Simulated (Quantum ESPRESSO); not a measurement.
YRh:

```
Rh Y
1.0
     3.40700    0.00000    0.00000
     0.00000    3.40700    0.00000
     0.00000    0.00000    3.40700
Rh Y
1 1
Direct
  0.00000 0.00000 0.00000
  0.50000 0.50000 0.50000
```

```yaml
Program: Quantum ESPRESSO 7.5
Task: single point
Functional: PBE
Potentials_or_basis: SSSP 1.3 efficiency PBE
Cutoff: 816 eV
Density_cutoff: 5987 eV
k_mesh: 8 × 8 × 8
Occupations: fermi-dirac, width 0.05 eV
Spin: no spin polarisation
```

On this cell: pressure 2.4 GPa; largest force zero by symmetry; band gap on the k mesh none (metal or under the smearing width).

The same run follows on a disturbed copy (atoms moved at random, drawn with an rms of 0.05 Å):

```
CELL_PARAMETERS angstrom
3.40700 0.00000 0.00000
0.00000 3.40700 0.00000
0.00000 0.00000 3.40700
ATOMIC_POSITIONS crystal
Rh 0.99611 0.98688 0.00742
Y 0.49327 0.49269 0.49225
```

What does the disturbed cell give?

The energy (extrapolated to zero smearing) moves by +2.9 meV/atom; pressure 2.5 GPa; largest force 0.207 eV/Å; band gap on the k mesh none (metal or under the smearing width).

Forces in eV/Å, atoms in the order of the input:
```
Rh  -0.036  0.073 -0.190
Y    0.036 -0.073  0.190
```

Stress tensor (GPa, compression positive):
```
 2.50 -0.01  0.02
-0.01  2.49 -0.03
 0.02 -0.03  2.39
```

Of two timed runs behind this (PBE single point; inputs of 2 atoms), the shorter took 22 s of wall time and the longer 2 min, on one thread of Arm Neoverse V1. Launch command: `OMP_NUM_THREADS=1 pw.x -in pw.in > pw.out`. The hosts were shared with other jobs.
